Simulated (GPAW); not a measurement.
Crystal: Hf.

```
Hf
1.0
    -1.80500    1.80500    1.80500
     1.80500   -1.80500    1.80500
     1.80500    1.80500   -1.80500
Hf
1
Cartesian
  0.0000 0.0000 0.0000
```

This isn't the form of Hf at room conditions, which is hcp.

- Program: GPAW 26.7.0
- Task: relaxation of cell and atoms
- Functional: LDA
- Potentials or basis: the program's PAW data sets (release 1.2.1) made for this functional
- Cutoff: 600 eV
- Basis: pw
- k mesh: 10 × 10 × 10
- Occupations: fermi-dirac, width 0.05 eV
- Spin: no spin polarisation

At the start: pressure -12.4 GPa; volume 23.52 Å³/atom.

How do energy, volume and symmetry change on relaxing?

Over 4 steps the energy falls by 126.6 meV/atom and the volume is 20.55 Å³/atom (-12.6 %); space group Im-3m (No. 229, to 0.05 Å).

The path:
```tsv
step	energy change (eV)	largest force (eV/Å)	pressure (GPa)	volume (Å³)
1	0.0000	0.0000	-12.35	23.52
2	-0.1033	0.0000	-5.94	21.76
3	-0.1264	0.0000	0.56	20.45
4	-0.1266	0.0000	-0.01	20.55
```

Final structure:
```
CELL_PARAMETERS angstrom
-1.72558 1.72558 1.72558
1.72558 -1.72558 1.72558
1.72558 1.72558 -1.72558
ATOMIC_POSITIONS crystal
Hf 0.00000 0.00000 0.00000
```

Caveat: the real-space grid changes only in steps as the cell moves.

Cost: the LDA cell relaxation behind this took 28 s (wall time) on one thread of Arm Neoverse V2. The host was shared with other jobs.
